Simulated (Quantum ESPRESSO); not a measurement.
## SbAs: zone-centre phonons under several settings

```xyz
2
Lattice="2.0327 1.1736 3.7166 -2.0327 1.1736 3.7166 0.0000 -2.3472 3.7166" Properties=species:S:1:pos:R:3 pbc="T T T"
Sb    0.0000    0.0000    8.5954
As    0.0000    0.0000    2.5544
```

The cell is a database's computed one.

All runs used Quantum ESPRESSO 7.5; k mesh 8 × 8 × 8; relaxed cell; no spin polarisation.

```tsv
level	potentials	cutoff (eV)	occupations	volume (Å³/atom)	lowest optical mode without the field (cm⁻¹)	highest optical mode without the field (cm⁻¹)
LDA	JTH 2.0 LDA	490	cold, width 0.2 eV	24.43	119	175
PBE	GBRV 1.5 PBE	612	gaussian, width 0.136 eV	?	?	?
```

Question: What stands in the row left open?

Answer: Volume 26.76 Å³/atom; lowest optical mode without the field 136 cm⁻¹; highest optical mode without the field 186 cm⁻¹.

Caveats: the layers were relaxed without a dispersion term, so their spacing and the soft interlayer modes are unreliable; the cutoff is low for these files, which shifts pressure and relaxed volume (some runs).

For the row left open. Caveat: the layers were relaxed without a dispersion term, so their spacing and the soft interlayer modes are unreliable.

The runs don't all hold the same shells in valence.

Wall-clock times: LDA phonon run, 18 min; PBE phonon run, 19 min. They ran on one thread of Arm Neoverse V1. Each time covers all that its run computed. The hosts were shared with other jobs.
